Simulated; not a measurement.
Runs of the program on Ti2SnC. Symmetry: P6_3/mmc, No. 194, hexagonal system. Conventional cell: a = 3.170 Å, b = 3.170 Å, c = 13.695 Å, α = 90.00°, β = 90.00°, γ = 120.00°. Around Sn (site symmetry -6m2) lie 6 Ti at 2.95 Å and 6 Sn at 3.17 Å. Ti (site symmetry 3m) is surrounded by 3 C at 2.14 Å. C (site symmetry -3m) is surrounded by 6 Ti at 2.14 Å. The cell comes from a database or a generator and needn't be the stable form of this composition.

```csv
task,level,cell,k mesh,cutoff (eV),points for each segment of the path,mesh quality,gap on the mesh (eV),pressure (GPa),relaxed volume (Å³/atom),largest force (eV/Å)
single point,PBE0,as given,6 × 6 × 2,420,-,coarse,none,-,-,0.45
band structure,LDA,as given,10 × 10 × 2,420,10,not flagged,none,(c),-,(b)
band structure,r2SCAN,as given,10 × 10 × 2,500,10,not flagged,none,-0.4,-,0.08
relaxation of cell and atoms,LDA,relaxed,10 × 10 × 2,420,-,not flagged,none,0.0,(d),-
band structure,HSE06,as given,6 × 6 × 2,420,4,coarse,none,-,-,0.44
band structure,PBEsol,as given,10 × 10 × 2,420,10,not flagged,none,-4.0,-,(a)
relaxation of cell and atoms,PBEsol,relaxed,10 × 10 × 2,420,-,not flagged,none,0.0,14.54,0.01
relaxation of cell and atoms,r2SCAN,relaxed,10 × 10 × 2,500,-,not flagged,none,0.0,14.87,-
```

Alike in all rows: potentials or basis built-in PAW; no spin polarisation; smearing fermi-dirac 0.05 eV.

Q: Fill in the values left out.

A: (a) 0.23; (b) 0.38; (c) -8.0; (d) 14.16.

Caveats: some runs use coarse meshes; the PAW data sets come from PBE, with cores solved anew for the run's functional, which leaves a small shift of forces and pressure; the plane-wave basis is chosen anew once the cell has moved, so the energies of steps on either side of that aren't comparable (some runs).

A k mesh can miss the band edges, and the runs leave out spin-orbit coupling on Sn.

A gap of «none» marks a metal or a gap under the smearing width.

Not every run made on this cell is shown here.

Cost: 8 timed runs behind this (inputs of 8 atoms) took 10 s to 3.1 min of wall time each (median 29 s), on 2 to 4 threads of various AMD EPYC, Arm Neoverse and Intel Xeon processors, plus one NVIDIA H100 GPU for 2 of the runs. Of these: PBEsol band structure, 10 s on 4 threads; LDA band structure, 11 s on 4 threads; LDA cell relaxation, 25 s on 4 threads; r2SCAN band structure, 34 s on 4 threads; r2SCAN cell relaxation, 61 s on 4 threads; HSE06 band structure, 3.1 min on one NVIDIA H100 GPU, with 2 threads. This isn't a like-for-like benchmark. The hosts were shared, and the program was a development build.
